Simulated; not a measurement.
**Settings compared: MgTePb2O6**

The input file (plane waves):

```yaml
crystal:
  lattice:
    - [0.0, 4.023622, 4.023622]
    - [4.023622, 0.0, 4.023622]
    - [4.023622, 4.023622, 0.0]
  atoms:
    - { symbol: O, position: [0.7393, 0.2607, 0.2607] }
    - { symbol: O, position: [0.2607, 0.7393, 0.2607] }
    - { symbol: O, position: [0.2607, 0.7393, 0.7393] }
    - { symbol: O, position: [0.7393, 0.2607, 0.7393] }
    - { symbol: O, position: [0.2607, 0.2607, 0.7393] }
    - { symbol: O, position: [0.7393, 0.7393, 0.2607] }
    - { symbol: Pb, position: [0.25, 0.25, 0.25] }
    - { symbol: Pb, position: [0.75, 0.75, 0.75] }
    - { symbol: Te, position: [0.5, 0.5, 0.5] }
    - { symbol: Mg, position: [0.0, 0.0, 0.0] }
  symmetry: { tolerance: 0.0003 }
kpoints:
  mp_grid: { grid: [4, 4, 4], shift: [0, 0, 0] }
magnetization:
  spin_polarized: false
scf:
  occupations: { method: gaussian, width: 0.0104 }
hamiltonian:
  pseudopotentials: { kind: paw }
  xc: pbe
basis:
  ecutwfc: 420
output:
  forces: true
  stress: true
  eigenvalues: true
  write_density: true
  write_potential: true
  elf: true
  volumetric_format: npy
```

Launch command:

```bash
dft run input.yaml --threads 1 --pin off --max-ram 2560MiB --backend cpu --events-out ev --progress --plain --runs-dir out
```

Origin of the cell: a database entry, scaled a little.

Output of this run (shortened):

```
Pseudopotentials: kind: paw
Pseudopotential: O, paw, valence charge 6, recommended cutoff 420 eV (normal), O.paw
Pseudopotential: Pb, paw, valence charge 14, recommended cutoff 420 eV (normal), Pb.paw
Pseudopotential: Te, paw, valence charge 16, recommended cutoff 420 eV (normal), Te.paw
Pseudopotential: Mg, paw, valence charge 10, recommended cutoff 420 eV (normal), Mg.paw
Functional definition: PBE
  exchange = pbe_x(kappa = kappa, mu = beta*pi^2/3)
  correlation = pbe_c(beta = beta)
Crystal: 10 atoms, lattice volume = 130.281 Å³
Basis set: ecut = 420 eV, 2637 PW (Γ), exchange–correlation on 80×80×80 points (8 copies of the dense FFT grid, shifted against one another)
Bands: 55, of which v1, the nominal top of the filled ones, is band 45 counted from 1 (44 counted from 0)
Symmetry: 48 space group operations
[… 10 lines left out …]
Initial density: superposition of atomic densities (neutral atoms: chi_scale 0, normalization atom), corrected by the library's trained network
Functional: x = pbe(κ = 0.804, μ = 0.219515), c = pbe(β = 0.066725)
SCF iter   1: F=—  HF=-36120.451313 eV  Δρ=8.76e-4  dr2=2.79e-4
SCF iter   2: F=—  HF=-36120.452589 eV  Δρ=5.36e-4  dr2=2.59e-4  defer=23
SCF iter   3: F=—  HF=-36120.452866 eV  Δρ=2.53e-4  dr2=8.48e-5  defer=23
SCF iter   4: F=—  HF=-36120.452925 eV  Δρ=4.84e-5  dr2=2.98e-6  defer=23
SCF iter   5: F=—  HF=-36120.452926 eV  Δρ=1.52e-5  dr2=3.25e-7  defer=23
SCF iter   6: F=-36120.452926 eV  HF=-36120.452926 eV  Δρ=5.62e-6  dr2=5.40e-8
SCF 1 converged in 6 iterations: F = -36120.452926 eV  dr2 = 5.40e-8
SCF converged after 6 iterations
Free energy (F): -36120.452926 eV
Harris-Foulkes:  -36120.452926 eV  (|F-HF|=4.54e-8)
Internal energy: -36120.452926 eV  (E = F + TS)
E sigma→0 (E₀):  -36120.452926 eV
Fermi energy:    10.978730 eV
--- Per-component energies (eV) ---
  E_band       = -525.879572
  E_kinetic    = 1890.334321
  E_local      = -6147.316912  (includes V_loc(G=0)·N_el)
  E_nonlocal   = 775.055218
  E_hartree    = 2610.160624
  E_xc         = -1042.417043
  E_vxc        = -977.792632  (∫ρ·V_xc dr)
  E_paw        = -26712.416392  (= ΣΔE_a)
  E_vpaw       = -1286.493494  (= ΣTr[D̂ρ^β])
  E_aug_tail   = 0.014589  (compensation charges beyond the density's cutoff)
  E_ewald      = -7493.867333
  E_smearing   = -0.000000  (= −TS)
  Σ components = -36120.452926   (vs F -36120.452926, Δ=0.00e0)
--- Forces (eV/Å), atoms counted from 1 ---
  atom   1  O     -0.526148     0.000000     0.000000
  atom   2  O     -0.000000    -0.526148    -0.000000
  atom   3  O      0.526148    -0.000000    -0.000000
  atom   4  O      0.000000     0.526148     0.000000
  atom   5  O     -0.000000    -0.000000    -0.526148
  atom   6  O     -0.000000     0.000000     0.526148
  atom   7  Pb     0.000000     0.000000     0.000000
  atom   8  Pb     0.000000     0.000000     0.000000
  atom   9  Te     0.000000    -0.000000     0.000000
  atom  10  Mg    -0.000000     0.000000    -0.000000
  max |Σ_I F_I| component: 2.13e-16 eV/Å
--- Stress (GPa, compression-positive) ---
        2.666440      -0.000000       0.000000
       -0.000000       2.666440       0.000000
        0.000000       0.000000       2.666440
  P = ⅓ Tr σ = 2.6664 GPa (26.664 kbar)
```

The same input was run again with these changes:

1. `scf.occupations.method` gaussian → methfessel_paxton; `scf.occupations.width` 0.0104 → 0.15; `accuracy` default → high
2. `scf.algorithm` default → density_mixing; `crystal.symmetry` { tolerance: 0.0003 } → { detect: false }
3. `hamiltonian.dispersion` default → d4; `accuracy` default → low
4. `hamiltonian.dispersion` default → d3bj; `scf.mixing.preconditioner` default → kerker; `magnetization` { spin_polarized: false } → { spin_polarized: true } (starts: flip); typed moments: none

```
 run        end  SCF iterations  P (GPa)  max force component (eV/Å)  moment (μB)  ΔE(σ→0) (meV/atom)
base  converged               6     2.67                       0.526            –                   0
   1  converged               8     2.67                       0.526            –                0.00
   2  converged               6     2.67                       0.526            –                0.00
   3  converged               6    -0.30                       0.532            –                   –
   4  converged              12    -0.42                       0.529         0.00                   –
```

Energies are compared only where functional, datasets, charge and starting cell are the same.


Caveats of the base run: no spin-orbit coupling, though heavy elements are present.

Run 4: spin is on but no moment was typed.

Cost: 5 timed runs behind this (inputs of 10 atoms) took 4.1 to 24 s of wall time each (median 6 s), on one thread of Intel Xeon Platinum 8488C (Sapphire Rapids). The hosts were shared, and the program was a development build.
